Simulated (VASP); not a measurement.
## Al2O3: relaxation of cell and atoms with optPBE-vdW

Crystal: Al2O3.

```
Al O
1.0
     2.39880    1.38495    4.46271
    -2.39880    1.38495    4.46271
     0.00000   -2.76990    4.46271
Al O
4 6
Direct
  0.69320 0.69320 0.69320
  0.30680 0.30680 0.30680
  0.50000 0.50000 0.50000
  0.00000 0.00000 0.00000
  0.10797 0.39604 0.72036
  0.27964 0.89203 0.60396
  0.60396 0.27964 0.89203
  0.39604 0.72036 0.10797
  0.72036 0.10797 0.39604
  0.89203 0.60396 0.27964
```

Measurements of this composition are mostly on another form, of space group No. 167.

```
Program                : VASP 6.6.1
Task                   : relaxation of cell and atoms
Functional             : optPBE-vdW
Potentials or basis    : VASP PAW PBE potentials, release 64 (Al, O)
Cutoff                 : 600 eV
k mesh                 : 7 × 7 × 7
Occupations            : fermi-dirac, width 0.05 eV
Spin                   : no spin polarisation
Further INCAR settings : ALGO = Normal; EDIFF = 1e-07; IBRION = 2; EDIFFG = -0.02; NSW = 60; ISIF = 3
```

```json
{
 "Relaxed volume": "9.21 Å³/atom",
 "Relaxed cell": "a = 5.312 Å, b = 5.312 Å, c = 5.312 Å, α = 54.38°, β = 54.38°, γ = 54.38°",
 "Space group after relaxing (to 0.05 Å)": "R-3 (No. 148)",
 "Energy gained by relaxing": "8.1 meV/atom",
 "Ionic steps": "7",
 "Pressure after relaxing": "-0.1 GPa",
 "Largest force after relaxing": "0.013 eV/Å",
 "Band gap on the k mesh": "5.82 eV, indirect (least direct gap 5.84 eV)"
}
```

Forces on the atoms (eV/Å):
```
Al   0.000  0.000  0.013
Al   0.000  0.000 -0.013
Al   0.000  0.000  0.000
Al   0.000  0.000  0.000
O    0.006 -0.001 -0.003
O    0.002 -0.006  0.003
O    0.004  0.005  0.003
O   -0.004 -0.005 -0.003
O   -0.002  0.006 -0.003
O   -0.006  0.001  0.003
```

Stress tensor (GPa, compression positive):
```
-0.06  0.00  0.00
 0.00 -0.06  0.00
 0.00  0.00 -0.19
```

Step by step:
```tsv
step	energy change (eV)	largest force (eV/Å)	pressure (GPa)	volume (Å³)
1	0.0000	0.2773	8.20	88.96
2	-0.0009	0.4339	-7.00	94.95
3	-0.0786	0.1305	0.10	91.89
4	-0.0786	0.1308	0.25	91.83
5	-0.0809	0.0377	0.11	92.01
6	-0.0809	0.0348	0.10	92.01
7	-0.0811	0.0130	-0.10	92.10
```

Final structure:
```yaml
crystal:
  lattice:
    - [2.42731, 1.40141, 4.51237]
    - [-2.42731, 1.40141, 4.51237]
    - [0.00000, -2.80282, 4.51237]
  atoms:
    - { symbol: Al, position: [0.69406, 0.69406, 0.69406] }
    - { symbol: Al, position: [0.30594, 0.30594, 0.30594] }
    - { symbol: Al, position: [0.50000, 0.50000, 0.50000] }
    - { symbol: Al, position: [0.00000, 0.00000, 0.00000] }
    - { symbol: O, position: [0.10764, 0.39640, 0.72090] }
    - { symbol: O, position: [0.27910, 0.89236, 0.60360] }
    - { symbol: O, position: [0.60360, 0.27910, 0.89236] }
    - { symbol: O, position: [0.39640, 0.72090, 0.10764] }
    - { symbol: O, position: [0.72090, 0.10764, 0.39640] }
    - { symbol: O, position: [0.89236, 0.60360, 0.27910] }
```

Levels at points of the mesh, in eV from the valence-band top:
```
           k point  band 20  band 21  band 22  band 23  band 24  band 25  band 26  band 27  band 28  band 29
(0.00, 0.00, 0.00)    -0.72    -0.72    -0.03    -0.01    -0.01     5.82     8.93    10.62    11.59    11.59
```

Wall time 19 min on 1 thread of Intel(R) Xeon(R) 6975P-C (Granite Rapids), with other jobs on the host, peak memory 0.73 GiB.

Caveat: the PAW data sets were made with another functional, which shifts forces and pressure a little; an odd mesh through Γ misses points on the zone boundary, where band edges often lie.
